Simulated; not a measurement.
# TlI: equation of state with PBE

Crystal: TlI.

```
Tl I
1.0
     4.19800    0.00000    0.00000
     0.00000    4.19800    0.00000
     0.00000    0.00000    4.19800
Tl I
1 1
Direct
  0.00000 0.00000 0.00000
  0.50000 0.50000 0.50000
```

```yaml
Program: an electronic-structure code
Task: equation of state
Functional: PBE
Potentials_or_basis: built-in PAW
Cutoff: 420 eV
Density_cutoff: 1680 eV
k_mesh: 6 × 6 × 6
Occupations: fermi-dirac, width 0.05 eV
Spin: no spin polarisation
```

- Equilibrium volume: 39.36 Å³/atom (rough: see the caveat)
- Bulk modulus: 16.6 GPa (rough)

Energy against volume, from the lowest point:
| volume (Å³/atom) | energy (meV/atom) |
| --- | --- |
| 34.772 | 35.75 |
| 35.511 | 24.08 |
| 36.251 | 15.06 |
| 36.991 | 8.38 |
| 37.731 | 3.80 |
| 38.471 | 1.07 |
| 39.211 | 0.00 |

All runs of the series together: 12 s on 2 threads of Arm Neoverse N1 (shared host).

Caveat: the minimum lies near or beyond the end of the volumes run. The run has no spin-orbit coupling, so splittings on I, Tl are missing.
